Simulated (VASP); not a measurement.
# CuCl (Nantokite) (F-43m) in VASP: settings compared, part 2 of 2

VASP 6.6.1. Earlier steps stand in the parts before.

## (4) Dielectric tensor, PBE

File INCAR:

```
  ALGO = Fast
  EDIFF = 1E-8
  ENCUT = 520
  GGA = PE
  ISIF = 2
  ISMEAR = 0
  LASPH = T
  LCHARG = F
  LEPSILON = T
  LREAL = F
  LWAVE = F
  NELM = 80
  PREC = Accurate
  SIGMA = 0.03
```

File KPOINTS:

```
k-points
0
Monkhorst-Pack
  14 14 14
```

File POSCAR:

```
CuCl                                    
1.0
    0.0000000000      2.6497729770      2.6497729770
    2.6497729770      0.0000000000      2.6497729770
    2.6497729770      2.6497729770      0.0000000000
  Cu              Cl            
     1     1
Direct
     0.0000000000000000    0.0000000000000000    0.0000000000000000
     0.2500000000000000    0.2500000000000000    0.2500000000000000
```

Potentials or basis: VASP PAW PBE potentials, release 64 (Cu, Cl).

Command:

```console
> cat potpaw_PBE.64/Cu/POTCAR potpaw_PBE.64/Cl/POTCAR > POTCAR
> mpirun -np 1 vasp_std > vasp.out
```

OUTCAR:

```text
EDIFF = 1E-8
   ENCUT = 520
   GGA = PE
   ISIF = 2
   ISMEAR = 0
   LASPH = T
   LEPSILON = T
   LREAL = F
   NELM = 80
   PREC = Accurate

 ion  position               nearest neighbor table
   1  0.000  0.000  0.000-   2 2.29   2 2.29   2 2.29   2 2.29
   2  0.250  0.250  0.250-   1 2.29   1 2.29   1 2.29   1 2.29

  LATTYP: Found a face centered cubic cell.
 ALAT       =     5.2995459540

  Lattice vectors:

 A1 = (   0.0000000000,   2.6497729770,   2.6497729770)
 A2 = (   2.6497729770,   0.0000000000,   2.6497729770)
 A3 = (   2.6497729770,   2.6497729770,   0.0000000000)
[... 631 lines left out ...]

 PIEZOELECTRIC TENSOR FIELD DIRECTION 3  (C/m^2)
 -----------------------------------------------------------------------------
    -0.00086 -0.35084  0.00000
    -0.35084 -0.00086  0.00000
     0.00000  0.00000  0.00070

 MACROSCOPIC STATIC DIELECTRIC TENSOR (including local field effects in DFT)
 ------------------------------------------------------
           5.176722     0.000000    -0.000000
          -0.000000     5.176722     0.000000
           0.000000    -0.000000     5.176722
 ------------------------------------------------------

 PIEZOELECTRIC TENSOR (including local field effects)  for field in x, y, z        (e  Angst)
          XX          YY          ZZ          XY          YZ          ZX
  --------------------------------------------------------------------------------
  x     0.00000     0.00000    -0.00000    -0.00000    -0.82416     0.00000
  y     0.00000     0.00000     0.00000     0.00000     0.00000    -0.82416
  z     0.00000     0.00000     0.00000    -0.82416    -0.00000    -0.00000

 PIEZOELECTRIC TENSOR (including local field effects)  for field in x, y, z        (C/m^2)
          XX          YY          ZZ          XY          YZ          ZX
  --------------------------------------------------------------------------------
  x     0.00000     0.00000    -0.00000    -0.00000    -0.35487     0.00000
  y     0.00000     0.00000     0.00000     0.00000     0.00000    -0.35487
  z     0.00000     0.00000     0.00000    -0.35487    -0.00000    -0.00000

 BORN EFFECTIVE CHARGES (including local field effects) (in |e|, cummulative output)
 ---------------------------------------------------------------------------------
 ion    1
    1     1.05955     0.00000     0.00000
    2     0.00000     1.05955     0.00000
    3     0.00000     0.00000     1.05955
 ion    2
    1    -1.05955     0.00000     0.00000
    2     0.00000    -1.05955     0.00000
    3     0.00000     0.00000    -1.05955
```

stdout:

```text
POSCAR found type information on POSCAR CuCl
 POSCAR found :  2 types and       2 ions
 scaLAPACK will be used
 LDA part: xc-table for (Slater+PW92), standard interpolation
 -----------------------------------------------------------------------------
|                                                                             |
[... 38 lines left out ...]
 Linear response to external field, progress :
  Direction:   1
 dielectric tensor                  component  1 :     5.177     0.143    -0.000
 Linear response to external field, progress :
  Direction:   2
 dielectric tensor                  component  2 :    -0.001     5.177    -0.167
 Linear response to external field, progress :
  Direction:   3
 dielectric tensor                  component  3 :     0.189    -0.013     5.177
 Born effective charges drift removed
```

Wall time 25 min (1 thread of Intel Xeon 6975P-C (Granite Rapids), shared host); peak memory 1.5 GiB.

Results:

| Property | Result |
| --- | --- |
| Electronic dielectric tensor (diagonal) | 5.18 |
| Born charges (mean of the diagonal) | Cu +1.06; Cl -1.06 e |

Electronic dielectric tensor:
```
5.18 0.00 0.00
0.00 5.18 0.00
0.00 0.00 5.18
```

Born effective charge tensors (e):
atom 1, Cu
```
1.06 0.00 0.00
0.00 1.06 0.00
0.00 0.00 1.06
```
atom 2, Cl
```
-1.06  0.00  0.00
 0.00 -1.06  0.00
 0.00  0.00 -1.06
```

## (5) Optical spectrum, PBE

File INCAR:

```
  ALGO = Fast
  CSHIFT = 0.1
  EDIFF = 1E-6
  ENCUT = 520
  GGA = PE
  ISIF = 2
  ISMEAR = 0
  LASPH = T
  LCHARG = F
  LOPTICS = T
  LREAL = F
  LWAVE = F
  NBANDS = 41
  NEDOS = 1000
  NELM = 80
  PREC = Accurate
  SIGMA = 0.03
```

File KPOINTS:

```
k-points
0
Gamma
  10 10 10
```

POSCAR is that of step 4.

Potentials or basis: VASP PAW PBE potentials, release 64 (Cu, Cl).

Command:

```console
> cat potpaw_PBE.64/Cu/POTCAR potpaw_PBE.64/Cl/POTCAR > POTCAR
> mpirun -np 1 vasp_std > vasp.out
```

OUTCAR:

```text
EDIFF = 1E-6
   ENCUT = 520
   GGA = PE
   ISIF = 2
   ISMEAR = 0
   LASPH = T
   LREAL = F
   NELM = 80
   PREC = Accurate

 ion  position               nearest neighbor table
   1  0.000  0.000  0.000-   2 2.29   2 2.29   2 2.29   2 2.29
   2  0.250  0.250  0.250-   1 2.29   1 2.29   1 2.29   1 2.29

[... 920 lines left out ...]
     2.34674     4.69584     4.69584     4.69584    -0.00000     0.00000    -0.00000
     3.12899     5.17142     5.17142     5.17142     0.00000     0.00000    -0.00000
     3.91123     5.46562     5.46562     5.46562    -0.00000    -0.00000     0.00000
[... 92 lines left out ...]
    76.66017     0.92607     0.92607     0.92607     0.00000     0.00000    -0.00000
    77.44241     0.92772     0.92772     0.92772     0.00000     0.00000    -0.00000

  frequency dependent IMAGINARY DIELECTRIC FUNCTION (independent particle, no local field effects) current-current
     E(ev)      X         Y         Z        XY        YZ        ZX
  --------------------------------------------------------------------------------------------------------------
     0.00000    11.72238    11.72238    11.72238     0.00000    -0.00000     0.00000
     0.78225     1.67400     1.67400     1.67400     0.00000    -0.00000     0.00000
     1.56449     1.10927     1.10927     1.10927     0.00000    -0.00000     0.00000
     2.34674     1.43618     1.43618     1.43618     0.00000     0.00000     0.00000
     3.12899     1.41294     1.41294     1.41294     0.00000    -0.00000     0.00000
     3.91123     2.18919     2.18919     2.18919     0.00000    -0.00000     0.00000
[... 92 lines left out ...]
    76.66017     0.00002     0.00002     0.00002    -0.00000    -0.00000    -0.00000
    77.44241     0.00002     0.00002     0.00002    -0.00000    -0.00000    -0.00000

  frequency dependent      REAL DIELECTRIC FUNCTION (independent particle, no local field effects) current-current
     E(ev)        X           Y           Z          XY          YZ          ZX
  --------------------------------------------------------------------------------------------------------------
     0.00000     5.53436     5.53436     5.53436    -0.00000    -0.00000    -0.00000
     0.78225     4.95784     4.95784     4.95784    -0.00000    -0.00000    -0.00000
     1.56449     4.71204     4.71204     4.71204    -0.00000    -0.00000    -0.00000
     2.34674     4.60305     4.60305     4.60305    -0.00000    -0.00000    -0.00000
     3.12899     5.09831     5.09831     5.09831    -0.00000     0.00000    -0.00000
     3.91123     5.36320     5.36320     5.36320     0.00000     0.00000    -0.00000
[... 92 lines left out ...]
    76.66017     0.92608     0.92608     0.92608     0.00000     0.00000     0.00000
    77.44241     0.92773     0.92773     0.92773     0.00000     0.00000     0.00000
```

OSZICAR:

```text
N       E                     dE             d eps       ncg     rms          rms(c)
DAV:   1     0.125370832672E+03    0.12537E+03   -0.65807E+03  5139   0.551E+02
DAV:   2     0.919359408306E+01   -0.11618E+03   -0.96664E+02  4398   0.164E+02
DAV:   3    -0.621724638398E+01   -0.15411E+02   -0.14679E+02  4489   0.450E+01
DAV:   4    -0.653883236359E+01   -0.32159E+00   -0.32097E+00  4591   0.673E+00
DAV:   5    -0.654182665213E+01   -0.29943E-02   -0.29941E-02  4532   0.654E-01    0.574E+00
RMM:   6    -0.640999420638E+01    0.13183E+00   -0.23821E-01  5285   0.297E+00    0.328E+00
RMM:   7    -0.631355226356E+01    0.96442E-01   -0.35007E-02  5351   0.113E+00    0.227E+00
RMM:   8    -0.630775344927E+01    0.57988E-02   -0.46333E-03  5332   0.340E-01    0.478E-01
RMM:   9    -0.630783974565E+01   -0.86296E-04   -0.13655E-03  5553   0.160E-01    0.501E-02
RMM:  10    -0.630793166960E+01   -0.91924E-04   -0.20506E-04  5834   0.620E-02    0.320E-02
RMM:  11    -0.630796481388E+01   -0.33144E-04   -0.42372E-05  5417   0.313E-02    0.164E-02
RMM:  12    -0.630796445642E+01    0.35746E-06   -0.13491E-05  5689   0.157E-02    0.214E-03
RMM:  13    -0.630796481655E+01   -0.36013E-06   -0.19347E-06  5327   0.544E-03
   1 F= -.63079648E+01 E0= -.63079648E+01  d E =-.217270E-17
 imaginary and real dielectric function
```

stdout:

```text
POSCAR found type information on POSCAR CuCl
 POSCAR found :  2 types and       2 ions
 scaLAPACK will be used
 LDA part: xc-table for (Slater+PW92), standard interpolation
 POSCAR, INCAR and KPOINTS ok, starting setup
 FFT: planning ... GRIDC
 FFT: planning ... GRID_SOFT
 FFT: planning ... GRID
 WAVECAR not read
 entering main loop
WARNING in EDDRMM: call to ZHEGV failed, returncode =   6  3     34
WARNING in EDDRMM: call to ZHEGV failed, returncode =   6  3     22
 optical routines
 imaginary and real dielectric function
 recalculating local potential from charge density
 direction            1
 direction            2
 direction            3
```

Wall time 30 s (1 thread of Intel Xeon 6975P-C (Granite Rapids), shared host); peak memory 0.22 GiB.

What came out:

```yaml
Free_energy: -6.3080 eV
Pressure: 4.1 GPa
Band_gap_on_the_k_mesh: 0.67 eV, direct
```

Dielectric function (mean over the directions given):
```
energy (eV)  real part  imaginary part
       0.31       5.69            0.10
       0.94       5.49            0.39
       1.64       5.00            0.52
       2.27       4.98            1.33
       2.97       5.54            1.05
       3.68       5.66            1.39
       4.30       5.87            1.30
       5.01       5.37            3.05
       5.71       5.68            3.38
       6.34       4.13            5.34
       7.04       3.70            4.16
       7.74       3.69            5.24
       8.37       2.99            4.73
       9.07       0.93            6.02
       9.78       0.84            4.06
      10.40       0.35            3.65
      11.11       0.05            3.13
      11.81      -0.04            2.37
      12.44      -0.10            4.11
      13.14      -0.91            2.03
      13.85      -0.92            1.68
      14.47      -0.26            1.42
      15.18      -0.25            1.19
      15.88      -0.16            1.11
      16.51       0.00            1.11
      17.21       0.04            0.96
      17.91       0.01            0.90
      18.54       0.01            0.92
      19.24      -0.14            0.81
      19.95       0.13            0.82
```

Caveat: spectra need much finer meshes, so this one isn't converged; independent-particle spectra lack excitons.

## (6) Overview

| task | level | potentials or basis | k mesh | further INCAR settings | monkhorst-Pack mesh | gap on the mesh (eV) | pressure (GPa) |
| --- | --- | --- | --- | --- | --- | --- | --- |
| band structure | PBE | VASP PAW PBE potentials, release 64 (Cu, Cl) | 10 × 10 × 10 | ALGO = Fast; EDIFF = 1e-06 | - | 0.67 | 4.0 |
| band structure | LDA | VASP PAW LDA potentials, release 64 (Cu, Cl) | 10 × 10 × 10 | ALGO = Fast; EDIFF = 1e-06 | - | 0.55 | -3.2 |
| dielectric tensor | PBE | VASP PAW PBE potentials, release 64 (Cu, Cl) | 14 × 14 × 14 | ALGO = Fast; EDIFF = 1e-08 | yes | - | - |
| optical spectrum | PBE | VASP PAW PBE potentials, release 64 (Cu, Cl) | 10 × 10 × 10 | ALGO = Fast; EDIFF = 1e-06; NBANDS = 41 | - | 0.67 | 4.1 |

Alike in all rows: no spin polarisation; cell as given; cutoff (eV) 520; smearing gaussian 0.03 eV.

Caveats: spectra need much finer meshes, so this one isn't converged (some runs); independent-particle spectra lack excitons (some runs).

Absolute energies hang on the potentials; compare differences alone.

## (7) Against experiment

Step 2. A measured gap of CuCl is 3.399 eV (direct; 4.2 K; a printed reference work, data compilation); the calculated 0.67 eV misses it by -2.73 eV. So large a miss can be the level of theory's own, or it may mean another phase, state or a wrong row. The value is that of PBE, without temperature or zero-point motion. Semilocal functionals fall short of measured gaps as a rule.

Step 3. Measured gap of CuCl: 3.399 eV (direct; 4.2 K; a printed reference work, data compilation). This calculation gives 0.55 eV (-2.85 eV). So large a miss can be the level of theory's own, or it may mean another phase, state or a wrong row. The value is that of LDA, without temperature or zero-point motion. Semilocal functionals fall short of measured gaps as a rule.

Step 5. Against the measured gap of CuCl, 3.399 eV (direct; 4.2 K; a printed reference work, data compilation), the calculated 0.67 eV is off by -2.73 eV. So large a miss can be the level of theory's own, or it may mean another phase, state or a wrong row. The value is that of PBE on a finite k mesh, which can miss the band edges, without temperature or zero-point motion. Semilocal functionals fall short of measured gaps as a rule.
